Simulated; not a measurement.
# YGa2: equation of state

One table from this session's results is given with a row withheld; the runs are named, their logs left out.

Method: DFT LDA, scalar-relativistic.

### The starting structure

The structure is hexagonal, space group P6/mmm (No. 191). Conventional cell: a = 4.211 Å, b = 4.211 Å, c = 4.112 Å, α = 90.00°, β = 90.00°, γ = 120.00°. Around Y (site symmetry 6/mmm) lie 12 Ga at 3.18 Å. Around Ga (site symmetry -6m2) lie 3 Ga at 2.43 Å.

Structure file:

```cif
data_structure
_symmetry_space_group_name_H-M 'P 1'
_symmetry_Int_Tables_number 1
_cell_length_a 4.2110
_cell_length_b 4.2110
_cell_length_c 4.1120
_cell_angle_alpha 90.000
_cell_angle_beta 90.000
_cell_angle_gamma 120.000
_cell_volume 63.15
loop_
_atom_site_label
_atom_site_type_symbol
_atom_site_fract_x
_atom_site_fract_y
_atom_site_fract_z
_atom_site_occupancy
Y1 Y 0.00000 0.00000 0.00000 1
Ga1 Ga 0.33333 0.66667 0.50000 1
Ga2 Ga 0.66667 0.33333 0.50000 1
```

Atoms are numbered in the order of the input: Y1, Ga2, Ga3.

Set-up of the first run:

File input.yaml:

```yaml
crystal:
  lattice:
    - [4.1250358417, 0.0, 0.0]
    - [-2.0625179208, 3.5723858305, 0.0]
    - [0.0, 0.0, 4.028058079]
  atoms:
    - { symbol: "Y", position: [0.0, 0.0, 0.0] }
    - { symbol: Ga, position: [0.3333333333, 0.6666666667, 0.5] }
    - { symbol: Ga, position: [0.6666666667, 0.3333333333, 0.5] }
kpoints:
  mp_grid: { grid: [11, 11, 10] }
  band_path:
    path:
      - [0.0, 0.0, 0.0]
      - [0.5, 0.0, 0.0]
      - [0.3333333333, 0.3333333333, 0.0]
      - [0.0, 0.0, 0.0]
      - [0.0, 0.0, 0.5]
      - [0.5, 0.0, 0.5]
      - [0.3333333333, 0.3333333333, 0.5]
      - [0.0, 0.0, 0.5]
      - [0.5, 0.0, 0.5]
    npoints: 5
scf:
  occupations: { method: fermi_dirac, width: 0.03 }
hamiltonian:
  xc: lda
  pseudopotentials: { kind: all_electron, lapw: { basis_error: 0.001 } }
output:
  forces: true
  stress: true
  eigenvalues: true
```

The run is started by

```
$ dft run input.yaml --threads 1 --pin off --max-ram 4096MiB --backend cpu --events-out ev --progress --plain --runs-dir out
```

Among the steps run: Volume × 0.94, LAPW; Volume × 0.94, PAW; Volume × 0.94, crystal datasets; Volume × 0.98, LAPW; Volume × 0.98, PAW; Volume × 0.98, crystal datasets; Volume × 1.01, LAPW; Volume × 1.01, PAW; Volume × 1.01, crystal datasets; Volume × 1.04, LAPW; Volume × 1.04, PAW; Volume × 1.04, crystal datasets.

One of the session's tables, all rows but one given; the rest of the session is left out.

```
          method  volume (Å³/atom)  pressure (GPa)
            LAPW            19.786           -0.98
            LAPW            20.628           -4.34
            LAPW            21.260           -6.39
            LAPW            21.891           -8.10
             PAW            19.786               ?
             PAW            20.628           -4.35
             PAW            21.260           -6.40
             PAW            21.891           -8.11
crystal datasets            19.786           -0.98
crystal datasets            20.628           -4.34
crystal datasets            21.260           -6.39
crystal datasets            21.891           -8.10
```

Estimate the missing values for PAW, 19.786.

The run gave: pressure (GPa): -0.99. In the column «pressure (GPa)» it lies between crystal datasets, 20.628 (-4.34) and LAPW, 19.786 (-0.98).

To keep in mind: Warnings in the runs' records: gradients without spin orbit, crystal datasets made.

Run times: 12 timed runs behind this (inputs of 3 atoms) took 7.3 to 86 s of wall time each (median 18 s), on one thread of Arm Neoverse V2. The hosts were shared, so the times are rough. The program was a development build.
